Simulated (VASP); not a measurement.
The system is GaBi.

```
CELL_PARAMETERS angstrom
0.00000 3.18266 3.18266
3.18266 0.00000 3.18266
3.18266 3.18266 0.00000
ATOMIC_POSITIONS crystal
Bi 0.00000 0.00000 0.00000
Ga 0.75000 0.75000 0.75000
```

The cell comes from a database or a generator and needn't be the stable form of this composition.

```yaml
Program: VASP 6.6.1
Task: single point
Functional: PBE
Potentials_or_basis: VASP PAW PBE potentials, release 64 (Bi_d, Ga_d)
Cutoff: 520 eV
k_mesh: 7 × 7 × 7
Occupations: fermi-dirac, width 0.05 eV
Spin: no spin polarisation
```

On this cell: pressure 1.7 GPa; largest force zero by symmetry; band gap on the k mesh none (metal or under the smearing width).

The same run follows on a disturbed copy (atoms moved at random, drawn with an rms of 0.05 Å):

```xyz
2
Lattice="0.0000 3.1827 3.1827 3.1827 0.0000 3.1827 3.1827 3.1827 0.0000" Properties=species:S:1:pos:R:3 pbc="T T T"
Bi    0.0252    0.0028   -0.0287
Ga    4.7941    4.8034    4.7436
```

Q: What does the disturbed cell give?

A: The energy (extrapolated to zero smearing) moves by +0.9 meV/atom; pressure 1.7 GPa; largest force 0.144 eV/Å; band gap on the k mesh none (metal or under the smearing width).

Forces on the atoms (eV/Å):
```
Bi  -0.028  0.141 -0.012
Ga   0.028 -0.141  0.012
```

Stress tensor (GPa, compression positive):
```
 1.70 -0.04  0.48
-0.04  1.71 -0.09
 0.48 -0.09  1.69
```

Caveats: spin-orbit coupling is left out, which moves the levels of the heavy elements.

Of two timed runs behind this (PBE single point; inputs of 2 atoms), the shorter took 20 s of wall time and the longer 2.8 min, on one MPI rank of AMD EPYC 9R45 (Zen 5). Launch command: `mpirun -np 1 vasp_std > vasp.out`. The hosts were shared with other jobs.
